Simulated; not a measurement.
# CsH: the effect of functional

The system is CsH.

```xyz
2
Lattice="0.0000 3.2091 3.2091 3.2091 0.0000 3.2091 3.2091 3.2091 0.0000" Properties=species:S:1:pos:R:3 pbc="T T T"
Cs    0.0000    0.0000    0.0000
H     3.2091    3.2091    3.2091
```

The cell isn't the ideal one: volume scaled by 1.02.

Alike in all runs:

| Item | Value |
| --- | --- |
| Program | unnamed code |
| Task | single point |
| Potentials or basis | built-in PAW |
| k mesh | 7 × 7 × 7 |
| Occupations | fermi-dirac, width 0.05 eV |
| Spin | no spin polarisation |

**Question.** One run gave: gap on the mesh 2.43 eV; pressure -0.7 GPa. Which functional did it use?
A. PBEsol
B. LDA
C. r2SCAN

**Answer.** A.

```csv
functional,cutoff,gap on the mesh (eV),pressure (GPa)
LDA,420 eV (not typed: the program's choice for these potentials),2.25,-1.4
PBEsol,420 eV (not typed: the program's choice for these potentials),2.43,-0.7
r2SCAN,500 eV (not typed: the program's choice for these potentials),2.93,-0.2
```

Caveats: odd divisions of the mesh miss points on the zone boundary, where band edges often lie, so the gap on the mesh can be too wide; spin-orbit coupling is left out, which moves the levels of the heavy elements; the PAW data sets come from PBE, with cores solved anew for the run's functional, which leaves a small shift of forces and pressure.

A k mesh can miss the band edges.

Wall times with 2 atoms in the input: LDA single point, 0.56 s; PBEsol single point, 0.77 s; r2SCAN single point, 1.7 s. They ran on 2 threads of Arm Neoverse V2. Launch command: `dft run input.yaml --threads 2 --pin off --max-ram 5632MiB --backend cpu --events-out ev --progress --plain --runs-dir out`. Each time covers all that its run computed. The hosts were shared, so the times are rough. The program was a development build.
